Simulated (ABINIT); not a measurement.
# TePtSe (P3m1) in ABINIT: single point with LDA

Aim: the single point of TePtSe with LDA.

All numbers are computed with ABINIT 10.8.3 (patched build); they aren't measurements. Logs are shortened: lines on timing, memory, paths and dates and some standing lists are left out, and cuts for length are marked. The log counts tension as positive stress, the text compression.

### 1 The crystal as given

Symmetry: P3m1, No. 156, trigonal system. Conventional cell: a = 3.908 Å, b = 3.908 Å, c = 5.342 Å, α = 90.00°, β = 90.00°, γ = 120.00°. Pt (site symmetry 3m) is surrounded by 3 Se at 2.59 Å and 3 Te at 2.65 Å. Te (site symmetry 3m) has 3 Pt at 2.65 Å as nearest neighbours. Around Se (site symmetry 3m) lie 3 Pt at 2.59 Å.

The cell comes from a database or a generator and needn't be the stable form of this composition.

### 2 Single point, LDA

run.abi

```
pp_dirpath "./"
pseudos "Pt.upf, Te.upf, Se.upf"

acell 3*1.0 Angstrom
rprim
     3.9076674072     0.0000000000     0.0000000000
    -1.9538337036     3.3841392442     0.0000000000
     0.0000000000     0.0000000000     5.3424144800
ntypat 3
znucl 78 52 34
natom 3
typat 1 2 3
xred
     0.3333333333     0.6666666667     0.9924856600
     0.0000000000     0.0000000000     0.2526146700
     0.6666666667     0.3333333333     0.7548986700

ecut 43.0

kptopt 1
ngkpt 6 6 4
nshiftk 1
shiftk 0.0 0.0 0.0

ixc 7

nband 30
occopt 3
tsmear 0.05 eV

nstep 100
tolvrs 1.0e-10

iomode 3
prtwf 0
prtden 0
prteig 0
prtebands 0
```

Potentials or basis: PseudoDojo NC SR LDA v0.4.1 standard.

Started as:

```
> abinit run.abi > log 2>&1
```

run.abo:

```text
.Version 10.8.3 of ABINIT
 Symmetries : space group P3 m 1 (#156); Bravais hP (primitive hexag.)
================================================================================
 Values of the parameters that define the memory need of the present run
     intxc =       0    ionmov =       0      iscf =       7    lmnmax =       8
     lnmax =       8     mgfft =      60  mpssoang =       4    mqgrid =    3001
     natom =       3  nloc_mem =       1    nspden =       1   nspinor =       1
    nsppol =       1      nsym =       6    n1xccc =    2501    ntypat =       3
    occopt =       3   xclevel =       1
       mpw =        6456          nfft =      121500          nkpt =          24
================================================================================
================================================================================

--------------------------------------------------------------------------------
------------- Echo of variables that govern the present computation ------------
--------------------------------------------------------------------------------
 -outvars: echo values of preprocessed input variables --------
            acell      1.8897261259E+00  1.8897261259E+00  1.8897261259E+00 Bohr
              amu      1.95080000E+02  1.27600000E+02  7.89600000E+01
             ecut      4.30000000E+01 Hartree
              ixc           7
         kptrlatt        6    0    0      0    6    0      0    0    4
          kptrlen      4.03828009E+01
            natom           3
            nband          30
            ngfft          45      45      60
             nkpt          24
            nstep         100
             nsym           6
           ntypat           3
           occopt           3
           prtden           0
        prtebands           0
           prteig           0
            prtwf           0
            rprim      3.9076674072E+00  0.0000000000E+00  0.0000000000E+00
                      -1.9538337036E+00  3.3841392442E+00  0.0000000000E+00
                       0.0000000000E+00  0.0000000000E+00  5.3424144800E+00
          spgroup         156
           tolvrs      1.00000000E-10
           tsmear      1.83746611E-03 Hartree
            typat      1  2  3
           xangst     -1.9538363500E-10  2.2560928296E+00  5.3022697612E+00
                      -1.9538338653E-10  1.1280465081E-10  1.3495722709E+00
                       1.9538337034E+00  1.1280464148E+00  4.0329815855E+00
            xcart     -3.6922155964E-10  4.2633975625E+00  1.0019837694E+01
                      -3.6922109009E-10  2.1316989575E-10  2.5503219791E+00
                       3.6922105950E+00  2.1316987814E+00  7.6212306675E+00
             xred      3.3333333330E-01  6.6666666670E-01  9.9248566000E-01
                      -3.3333336091E-11  3.3333336091E-11  2.5261467000E-01
                       6.6666666663E-01  3.3333333337E-01  7.5489867000E-01
            znucl       78.00000   52.00000   34.00000

[... 121 lines left out ...]
    1      -0.000000000000      0.000000000000      0.024758912625
    2       0.000000000000      0.000000000000      0.014881598342
    3       0.000000000000      0.000000000000     -0.039638940759

 cartesian coordinates (angstrom) at end:
    1     -0.00000000019538     2.25609282957947     5.30226976117636
    2     -0.00000000019538     0.00000000011280     1.34957227086842
    3      1.95383370340462     1.12804641484614     4.03298158554074

 cartesian forces (hartree/bohr) at end:
    1      0.00000000000000    -0.00000000000000    -0.00245236969077
    2     -0.00000000000000     0.00000000000000    -0.00147400126963
    3     -0.00000000000000     0.00000000000000     0.00392637096039
 frms,max,avg= 1.6194370E-03 3.9263710E-03   0.000E+00  0.000E+00 -5.184E-08 h/b

 cartesian forces (eV/Angstrom) at end:
    1      0.00000000000000    -0.00000000000000    -0.12610591980110
    2     -0.00000000000000     0.00000000000000    -0.07579619279830
    3     -0.00000000000000     0.00000000000000     0.20190211259940
 frms,max,avg= 8.3274799E-02 2.0190211E-01   0.000E+00  0.000E+00 -2.666E-06 e/A
 length scales=  1.889726125908  1.889726125908  1.889726125908 bohr
              =  1.000000000000  1.000000000000  1.000000000000 angstroms
 Fermi (or HOMO) energy (hartree) =   0.27323   Average Vxc (hartree)=  -0.41980
 Eigenvalues (hartree) for nkpt=  24  k points:
 kpt#   1, nband= 30, wtk=  0.00694, kpt=  0.0000  0.0000  0.0000 (reduced coord)
  -3.38096   -1.69299   -1.69299   -1.69055   -1.50752   -1.50752   -1.50743   -1.50743
  -1.50739   -1.10395   -1.10395   -1.10317   -1.10317   -1.10290   -0.26587   -0.16017
   0.02987    0.05962    0.05962    0.13667    0.13667    0.17919    0.24559    0.24559
   0.29850    0.32525    0.32525    0.38192    0.42927    0.51533
      occupation numbers for kpt#   1
   2.00000    2.00000    2.00000    2.00000    2.00000    2.00000    2.00000    2.00000
   2.00000    2.00000    2.00000    2.00000    2.00000    2.00000    2.00000    2.00000
   2.00000    2.00000    2.00000    2.00000    2.00000    2.00000    2.00000    2.00000
   0.00000    0.00000    0.00000    0.00000    0.00000    0.00000
 prteigrs : prtvol=0 or 1, do not print more k-points.

--- !EnergyTerms
iteration_state     : {dtset: 1, }
comment             : Components of total free energy in Hartree
kinetic             :  1.72447100028402E+02
hartree             :  9.40658345601104E+01
xc                  : -7.17733344221496E+01
Ewald energy        : -2.07825208904849E+02
psp_core            :  9.55039399797735E+00
local_psp           : -2.80960959860045E+02
non_local_psp       : -7.20448017395346E+01
internal            : -3.56540976340088E+02
'-kT*entropy'       : -2.50598855075334E-04
total_energy        : -3.56541226938943E+02
total_energy_eV     : -9.70198103885155E+03
band_energy         : -4.14542480605356E+01
...

 Cartesian components of stress tensor (hartree/bohr^3)
  sigma(1 1)=  1.40694444E-04  sigma(3 2)=  0.00000000E+00
  sigma(2 2)=  1.40694444E-04  sigma(3 1)=  0.00000000E+00
  sigma(3 3)=  1.66484708E-04  sigma(2 1)=  0.00000000E+00

-Cartesian components of stress tensor (GPa)         [Pressure= -4.3923E+00 GPa]
- sigma(1 1)=  4.13937346E+00  sigma(3 2)=  0.00000000E+00
- sigma(2 2)=  4.13937345E+00  sigma(3 1)=  0.00000000E+00
- sigma(3 3)=  4.89814923E+00  sigma(2 1)=  0.00000000E+00

== END DATASET(S) ==============================================================
================================================================================

 -outvars: echo values of variables after computation  --------
            acell      1.8897261259E+00  1.8897261259E+00  1.8897261259E+00 Bohr
           etotal     -3.5654122694E+02
            fcart      4.8618483943E-29 -8.4209684375E-29 -2.4523696908E-03
                      -2.4309241971E-29  4.2104842187E-29 -1.4740012696E-03
                      -2.4309241971E-29  4.2104842187E-29  3.9263709604E-03
            rprim      3.9076674072E+00  0.0000000000E+00  0.0000000000E+00
                      -1.9538337036E+00  3.3841392442E+00  0.0000000000E+00
                       0.0000000000E+00  0.0000000000E+00  5.3424144800E+00
           strten      1.4069444408E-04  1.4069444379E-04  1.6648470834E-04
                       0.0000000000E+00  0.0000000000E+00  0.0000000000E+00
           xangst     -1.9538363500E-10  2.2560928296E+00  5.3022697612E+00
                      -1.9538338653E-10  1.1280465081E-10  1.3495722709E+00
                       1.9538337034E+00  1.1280464148E+00  4.0329815855E+00
             xred      3.3333333330E-01  6.6666666670E-01  9.9248566000E-01
                      -3.3333336091E-11  3.3333336091E-11  2.5261467000E-01
                       6.6666666663E-01  3.3333333337E-01  7.5489867000E-01
 Calculation completed.
```

Wall time 3.9 min (1 thread of Arm Neoverse V1, shared host); peak memory 0.14 GiB.

Results:

```yaml
Free_energy: -9701.9810 eV
Pressure: -4.4 GPa
Largest_force: 0.202 eV/Å
Band_gap_on_the_k_mesh: none (metal or under the smearing width)
Valence_electrons_inside_the_program's_atomic_spheres: Pt 14.48; Te 11.93; Se 13.19
```

Forces on the atoms (eV/Å):
```
Pt   0.000  0.000 -0.126
Te   0.000  0.000 -0.076
Se   0.000  0.000  0.202
```

Stress tensor (GPa, compression positive):
```
-4.14  0.00  0.00
 0.00 -4.14  0.00
 0.00  0.00 -4.90
```

Levels at points of the mesh, in eV from the Fermi level:
| k point | band 23 | band 24 | band 25 | band 26 | band 27 | band 28 |
| --- | --- | --- | --- | --- | --- | --- |
| (0.00, 0.00, 0.00) | -0.75 | -0.75 | 0.69 | 1.42 | 1.42 | 2.96 |
| (0.50, 0.00, 0.00) | -3.19 | -3.14 | -2.85 | 0.40 | 2.20 | 4.04 |
| (0.00, 0.00, 0.50) | -1.62 | -1.16 | -1.16 | 2.19 | 2.19 | 4.37 |
| (0.50, 0.00, 0.50) | -3.10 | -2.51 | -1.13 | 0.86 | 1.29 | 3.82 |

Spin-orbit coupling is left out, which matters for the levels of Pt, Te.
